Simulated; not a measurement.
The system is GaP.

```
Ga P
1.0
     3.84172    0.00000    0.00000
    -1.92086    3.32703    0.00000
     0.00000    0.00000    6.33293
Ga P
2 2
Direct
  0.33333 0.66667 0.00005
  0.66667 0.33333 0.50005
  0.33333 0.66667 0.37395
  0.66667 0.33333 0.87395
```

Measurements of this composition are mostly on another form, of space group No. 216.

* Program: an electronic-structure code
* Task: relaxation of cell and atoms
* Functional: PBEsol
* Dispersion: D4
* Potentials or basis: built-in PAW
* Cutoff: 420 eV (not typed: the program's choice for these potentials)
* k mesh: 8 × 8 × 4
* Occupations: fermi-dirac, width 0.05 eV
* Spin: no spin polarisation

At the start: volume 20.24 Å³/atom.

Task: How do energy, volume and symmetry change on relaxing?

Result: It ends after 4 steps and the volume is 19.68 Å³/atom (-2.8 %); space group P6_3mc (No. 186, to 0.05 Å).

Step by step:
```
step  energy change (eV)  largest force (eV/Å)  volume (Å³)
   1              0.0000                0.0037        80.94
   2             -0.0157                0.0013        79.34
   3             -0.0171                0.0005        78.70
   4             -0.0166                0.0005        78.70
```

Final structure:
```
CELL_PARAMETERS angstrom
3.80542 0.00000 0.00000
-1.90271 3.29559 0.00000
0.00000 0.00000 6.27542
ATOMIC_POSITIONS crystal
Ga 0.33333 0.66667 0.00013
Ga 0.66667 0.33333 0.50013
P 0.33333 0.66667 0.37387
P 0.66667 0.33333 0.87387
```

Caveat: the plane-wave basis is chosen anew once the cell has moved, so the energies of steps on either side of that aren't comparable; the PAW data sets come from PBE, with cores solved anew for the run's functional, which leaves a small shift of forces and pressure.

The PBEsol+D4 cell relaxation behind this (4 atoms in its input) needed 16 s of wall time on 2 threads of Arm Neoverse N1, with a peak memory of 0.34 GiB. Command: `dft run input.yaml --threads 2 --pin off --max-ram 5632MiB --backend cpu --events-out ev --progress --plain --runs-dir out`. The host was shared, so the time is rough. The program was a development build.
